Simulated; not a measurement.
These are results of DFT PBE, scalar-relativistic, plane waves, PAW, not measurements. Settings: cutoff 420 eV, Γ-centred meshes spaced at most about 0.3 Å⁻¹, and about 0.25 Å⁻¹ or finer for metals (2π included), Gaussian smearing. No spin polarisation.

All energies are static (0 K, no zero-point motion).

Compare these two cells of CsYZnTe3, each relaxed at this level.

A.

```
Cs Y Zn Te
1.0
     4.19397    2.42139    3.97355
    -4.19397    2.42139    3.97355
     0.00000   -4.84278    3.97355
Cs Y Zn Te
1 1 1 3
Direct
  0.02537 0.02537 0.02537
  0.60700 0.60700 0.60700
  0.34736 0.34736 0.34736
  0.09042 0.58993 0.58993
  0.58993 0.09042 0.58993
  0.58993 0.58993 0.09042
```

B.

```
Cs Y Zn Te
1.0
     7.94305    0.00000    0.00000
    -3.97153    6.87888    0.00000
     0.00000    0.00000    3.95032
Cs Y Zn Te
1 1 1 3
Direct
  0.00000 0.00000 0.00000
  0.33333 0.66667 0.00000
  0.66667 0.33333 0.00000
  0.98781 0.49391 0.50000
  0.50609 0.49391 0.50000
  0.50609 0.01218 0.50000
```

**Question.** Which would you expect to be lower, and how large is the difference?

**Answer.** A is lower, by 111 meV/atom. A has space group R3m (No. 160), 40.4 Å³/atom and a gap of 0.37 eV on its mesh; B has space group P-6m2 (No. 187), 36.0 Å³/atom and no gap. Counting Te atoms around Cs, Y and Zn (those within 1.25 times the shortest such distance or 1.15 times the sum of covalent radii), A has Cs 9, Y 6, Zn 3 and B has Cs 12, Y 6, Zn 6. The lower one is the more open, so pressure narrows the difference. In A, around Cs lie 1 Zn at 3.84 Å, 3 Te at 4.02 Å and 6 Te at 4.26 Å; Y is surrounded by 3 Te at 3.01 Å, 1 Zn at 3.10 Å and 3 Te at 3.26 Å; Zn is surrounded by 3 Te at 2.58 Å, 1 Y at 3.10 Å and 1 Cs at 3.84 Å; Te has 1 Zn at 2.58 Å, 1 Y at 3.01 Å, 1 Y at 3.26 Å, 1 Cs at 4.02 Å, 4 Te at 4.19–4.20 Å and 2 Cs at 4.26 Å. In B, Cs has 2 Cs at 3.95 Å, 12 Te at 4.44 Å, 3 Y at 4.59 Å and 3 Zn at 4.59 Å; around Y lie 6 Te at 3.09 Å, 2 Y at 3.95 Å, 3 Zn at 4.59 Å and 3 Cs at 4.59 Å; around Zn lie 6 Te at 2.96 Å; Te has 2 Zn at 2.96 Å, 2 Y at 3.09 Å, 6 Te at 3.83–4.12 Å and 4 Cs at 4.44 Å. Both come from invented guesses. The lowest form computed isn't among them: it has space group Cmcm (No. 63), 37.6 Å³/atom, is reached from a measured cell (COD) and lies 253 meV/atom below the best shown.

These runs have no spin–orbit coupling, which can matter for Te. Kohn–Sham gaps at this level usually fall short of measured ones. The missing spin–orbit coupling can work the other way here. Cells relaxed within their symmetry can be saddle points. Some structure types and database cells were kept out of the candidates from the start, so a known form may be missing.
